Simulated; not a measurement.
## NbAl3 under changes of volume

One of the cells (15.774 Å³/atom); the others are scaled copies at fixed shape and fractional positions:

```
CELL_PARAMETERS angstrom
-1.91698 1.91698 4.29245
1.91698 -1.91698 4.29245
1.91698 1.91698 -4.29245
ATOMIC_POSITIONS crystal
Nb 0.00000 0.00000 0.00000
Al 0.25000 0.75000 0.50000
Al 0.75000 0.25000 0.50000
Al 0.50000 0.50000 0.00000
```

The cell comes from a database or a generator and needn't be the stable form of this composition.

```yaml
Program: an electronic-structure code
Functional: LDA
Potentials_or_basis: all-electron LAPW, scalar-relativistic
Cutoff: 190 eV (chosen from the basis error)
Basis_error_allowed: 0.002 eV/atom
k_mesh: 10 × 10 × 10
Occupations: fermi-dirac, width 0.05 eV
Spin: no spin polarisation
```

| volume (Å³/atom) | energy over the lowest point (meV/atom) | pressure (GPa) |
| --- | --- | --- |
| 14.828 | 5.78 | 4.6 |
| 15.143 | 0.00 | 1.4 |
| 15.459 | 0.14 | -1.4 |
| 15.774 | 5.60 | -4.0 |
| 16.089 | ? | ? |
| 16.405 | 30.46 | -8.4 |
| 16.720 | 48.93 | -10.3 |

What does the run at 16.089 Å³/atom give?

Energy over the lowest point 15.87 meV/atom; pressure -6.3 GPa.

Worked out: A Birch-Murnaghan fit of order 3 (a polynomial in V^(-2/3)) to the other rows has its minimum at 15.29 Å³/atom with B0 = V·E''(V) = 139 GPa and B' = 4.1 at fixed shape and positions, which overstates the stiffness. It gives 15.85 meV/atom at 16.089 Å³/atom, against the run's 15.87, and -dE/dV = -6.3 GPa, against -6.3.

Energies are extrapolated to zero smearing.

Time and hardware: 7 timed runs behind this (LDA single point; inputs of 4 atoms) took 19 to 20 s of wall time each (median 20 s), on 2 threads of Arm Neoverse V2. Launch command: `dft run input.yaml --threads 2 --pin off --max-ram 8192MiB --backend cpu --events-out ev --progress --plain --runs-dir out`. The hosts were shared, and the program was a development build.
